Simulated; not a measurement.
## SnP: frozen-core PAW against all-electron methods

```yaml
crystal:
  lattice:
    - [-1.92034, 1.92034, 3.03504]
    - [1.92034, -1.92034, 3.03504]
    - [1.92034, 1.92034, -3.03504]
  atoms:
    - { symbol: Sn, position: [0.00061, 0.00061, 0.00000] }
    - { symbol: P, position: [0.57139, 0.57139, 0.00000] }
```

Atoms are numbered in the order listed.

Structure from Materials Project entry mp-7526 (possibly hypothetical), not relaxed further.

No spin–orbit coupling, which matters for the heavy atoms here.

Methods: DFT, LDA, PAW with the program's default frozen-core files, scalar-relativistic; DFT, LDA, all-electron LAPW, scalar-relativistic.

For PAW: a Γ-centred 12×12×12 k mesh, Fermi–Dirac smearing of 0.08 eV, cutoff 420 eV, no spin polarisation; the PAW files were made with PBE, and the program remakes their frozen cores for this functional. LAPW targets a basis error of 0.5 meV/atom. The runs share mesh, smearing and spin set-up. Plane-wave (PAW) pressures include the program's estimate of the Pulay term.

Stress and pressure are positive in compression.

Levels count from the Fermi level.

| quantity | PAW | LAPW |
| --- | --- | --- |
| pressure (GPa) | -3.18 | -3.16 |
| stress xx (GPa) | -3.43 | -3.41 |
| stress zz (GPa) | -2.67 | -2.67 |
| force on Sn1, z (eV/Å) | 0.043 | 0.042 |
| force on P2, z (eV/Å) | -0.043 | -0.042 |
| highest filled level at M (eV) | -3.078 | -3.078 |
| lowest empty level at M (eV) | 2.896 | 2.896 |
| highest filled level at X (eV) | -2.800 | -2.801 |
| lowest empty level at X (eV) | 1.879 | 1.880 |
| highest filled level at S (eV) | -0.336 | -0.336 |
| lowest empty level at S (eV) | 4.316 | 4.316 |

PAW's pressure differs from the LAPW value by about 0.01 GPa or less.

Run times: of two timed runs behind this (inputs of 2 atoms), the shorter took 16 s of wall time and the longer 57 s, on one thread (processor not recorded). The program was a development build.
